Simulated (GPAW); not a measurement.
Wanted: an ASE script for a GPAW 26.7.0 run.

```yaml
Task: relaxation of cell and atoms
Functional: BLYP
Potentials_or_basis: PAW data sets generated in the run's folder for this functional
Cutoff: 600 eV
Basis: pw
k_mesh: 9 × 9 × 9
Occupations: fermi-dirac, width 0.05 eV
Spin: no spin polarisation
Eigensolver: davidson
Maxiter: 150
Optimizer: BFGS
Fmax: 0.02 eV/Å
Max_steps: 60
Convergence: density=1e-05 forces=0.0001
```

ZrS:

```
Zr S
1.0
     0.00000    2.62500    2.62500
     2.62500    0.00000    2.62500
     2.62500    2.62500    0.00000
Zr S
1 1
Direct
  0.00000 0.00000 0.00000
  0.50000 0.50000 0.50000
```

The input as run:

run.py

```python
from ase import Atoms
from ase.filters import FrechetCellFilter
from ase.io import write
from ase.optimize import BFGS
from gpaw import GPAW, PW, setup_paths

setup_paths.insert(0, '.')

atoms = Atoms(['Zr', 'S'],
              cell=[[0.0, 2.625, 2.625],
                    [2.625, 0.0, 2.625],
                    [2.625, 2.625, 0.0]],
              scaled_positions=[[0.0, 0.0, 0.0],
                                [0.5, 0.5, 0.5]],
              pbc=True)

calc = GPAW(mode=PW(600),
            xc='BLYP',
            kpts={'size': (9, 9, 9), 'gamma': True},
            occupations={'name': 'fermi-dirac', 'width': 0.05},
            nbands=19,
            convergence={'density': 1e-05, 'forces': 0.0001},
            eigensolver='davidson',
            maxiter=150,
            txt='gpaw.txt')
atoms.calc = calc
opt = BFGS(FrechetCellFilter(atoms), trajectory='relax.traj', logfile='-')
done = opt.run(fmax=0.02, steps=60)
calc.write('gs.gpw')
write('result.traj', atoms)
print('Converged:', done)
print('Cell:', atoms.cell.cellpar().round(4))
print('Volume:', round(atoms.get_volume(), 4))
print(atoms.get_scaled_positions().round(5))
```

Potentials or basis: PAW data sets generated in the run's folder for this functional, pw.

Launch:

```sh
$ gpaw-setup -f BLYP S Zr
$ OMP_NUM_THREADS=1 python run.py
```

It gave:

- Relaxed volume: 18.74 Å³/atom
- Relaxed cell: a = 3.756 Å, b = 3.756 Å, c = 3.756 Å, α = 60.00°, β = 60.00°, γ = 60.00°
- Space group after relaxing (to 0.05 Å): Fm-3m (No. 225)
- Energy gained by relaxing: 9.7 meV/atom
- Ionic steps: 3
- Pressure after relaxing: 0.1 GPa
- Band gap on the k mesh: none (metal or under the smearing width)

Caveat: the real-space grid changes only in steps as the cell moves.

It took 45 s on 1 thread of Intel(R) Xeon(R) 6975P-C (Granite Rapids), on a shared host, peak memory 0.19 GiB.
